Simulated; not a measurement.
**One structure, 3 elements: V2N, Nb2N, Ta2N**

Plane-wave DFT with scalar-relativistic PAW potentials, cutoff 420 eV, Γ-centred meshes chosen by cell and gap, Gaussian smearing with energies taken to zero width. Every cell was relaxed (cell and atoms) in a run of its own, within the symmetry of its start. Functional: PBE.

All members share space group P-31m and the same sites; only the element on one set of sites changes (V, Nb, Ta). Members needn't be the stable form of their composition. Energies over the elements, where given, are against the elements' standard states in the same functional (H₂, N₂, O₂ and halogens uncorrected, Hg as a solid). The first member:

Space group P-31m (No. 162). a = 4.901 Å, b = 4.901 Å, c = 4.536 Å, α = 90.00°, β = 90.00°, γ = 120.00°
```json
{"atom": "V", "site": "6k", "symmetry": "..m", "x": "0.6644", "y": "0.0000", "z": "0.7530"}
{"atom": "N", "site": "1a", "symmetry": "-3.m", "x": "0.0000", "y": "0.0000", "z": "0.0000"}
{"atom": "N", "site": "2d", "symmetry": "3.2", "x": "0.3333", "y": "0.6667", "z": "0.5000"}
```

**Question.** How do size, gap and binding change down the group?

**Answer.**
```tsv
compound	V (Å³/atom)	a (Å)	c (Å)	energy over elements (eV/atom)
V2N	10.48	4.901	4.536	-0.973
Nb2N	13.56	5.316	4.988	-0.932
Ta2N	13.47	5.314	4.955	-0.913
```

Over the series the volume has no steady trend down the group (least for V); all are metallic on the mesh; binding against the elements weakens. Ta is no larger than Nb here (13.47 against 13.56 Å³/atom), as one expects from the lanthanide contraction and relativistic shrinking of 6s.

Spin-orbit coupling is left out, which matters for the bands of heavy elements. Spin polarisation was left out, and a magnetic state may lie lower.

Cost: 7 timed runs behind this needed 4 s to 8.9 min of wall time each (median 5.4 s), on 1 to 2 threads of various Intel Xeon processors (where recorded). Launch command of the longest: `dft run input.yaml --threads 2 --pin off --max-ram 5120MiB --backend cpu --events-out ev --progress --plain --runs-dir out`. Some hosts were shared, and the program was a development build.
